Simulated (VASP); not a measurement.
The system is BaLiF3.

```
CELL_PARAMETERS angstrom
3.98858 0.00000 0.00000
0.00000 3.98858 0.00000
0.00000 0.00000 3.98858
ATOMIC_POSITIONS crystal
Ba 0.00000 0.00000 0.00000
F 0.50000 0.00000 0.50000
F 0.50000 0.50000 0.00000
F 0.00000 0.50000 0.50000
Li 0.50000 0.50000 0.50000
```

The cell comes from a database or a generator and needn't be the stable form of this composition.

Base run:

```yaml
Program: VASP 6.6.1
Functional: PBE0
Potentials_or_basis: VASP PAW PBE potentials, release 64 (Ba_sv, F, Li_sv)
Cutoff: 520 eV
k_mesh: 4 × 4 × 4
Occupations: gaussian, width 0.02 eV
Spin: no spin polarisation
```

Its results: band gap on the k mesh 9.44 eV, direct.

Q: The run is repeated on the same cell with these changes: functional from PBE0 to HSE06. What comes out?

A: Band gap on the k mesh 8.70 eV, direct.

Caveats: spin-orbit coupling is left out, which moves the levels of the heavy elements.

Wall-clock times with 5 atoms in the input: PBE0 band structure, 5.3 min; HSE06 band structure, 5.8 min. They ran on 4 MPI ranks of Intel Xeon 6975P-C (Granite Rapids). Each time covers all that its run computed. The hosts were shared, so the times are rough.
